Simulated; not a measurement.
Wanted: the native input for a run.

- Task: single point
- Functional: PBE
- Potentials or basis: built-in PAW
- Cutoff: 420 eV (not typed: the program's choice for these potentials)
- k mesh: 9 × 9 × 9
- Occupations: fermi-dirac, width 0.05 eV
- Spin: collinear spin, ferromagnetic start
- Starting moments: [0.0, 0.0, 2.1, 4.5] μB

CrCuSe2:

```
Se Cu Cr
1.0
     1.83800    1.06117    6.45667
    -1.83800    1.06117    6.45667
     0.00000   -2.12234    6.45667
Se Cu Cr
2 1 1
Cartesian
  0.0000 0.0000 5.0556
  0.0000 0.0000 14.3144
  0.0000 0.0000 16.5807
  0.0000 0.0000 0.0000
```

One way to write it, as run:

input.yaml

```yaml
crystal:
  lattice:
    - [1.838, 1.0611697948, 6.4566666667]
    - [-1.838, 1.0611697948, 6.4566666667]
    - [0.0, -2.1223395895, 6.4566666667]
  atoms:
    - { symbol: Se, position: [0.261, 0.261, 0.261] }
    - { symbol: Se, position: [0.739, 0.739, 0.739] }
    - { symbol: Cu, position: [0.856, 0.856, 0.856], spin: 2.1 }
    - { symbol: Cr, position: [0.0, 0.0, 0.0], spin: 4.5 }
hamiltonian:
  xc: pbe
  pseudopotentials: { kind: paw }
magnetization:
  spin_polarized: true
kpoints:
  mp_grid: { grid: [9, 9, 9] }
scf:
  occupations: { method: fermi_dirac, width: 0.05 }
output:
  forces: true
  stress: true
  eigenvalues: true
```

Potentials or basis: built-in PAW.

The run is started by

```bash
$ dft run input.yaml --threads 2 --pin off --max-ram 5120MiB --backend cpu --events-out ev --progress --plain --runs-dir out
```

Results of the run:

```
Pressure               : 1.8 GPa
Largest force          : 0.794 eV/Å
Band gap on the k mesh : 0.15 eV, indirect (least direct gap 0.54 eV)
Net moment             : 3.00 μB per cell
Absolute moment        : 3.38 μB per cell
Site moments           : Se -0.03, -0.07; Cu -0.00; Cr +2.80 μB
```

Caveat: odd divisions of the mesh miss points on the zone boundary, where band edges often lie, so the gap on the mesh can be too wide; only a ferromagnetic start was run, and an antiferromagnetic order may lie lower in energy.

Wall time 44 s on 2 threads of Arm Neoverse V2, with other jobs on the host, peak memory 0.65 GiB.
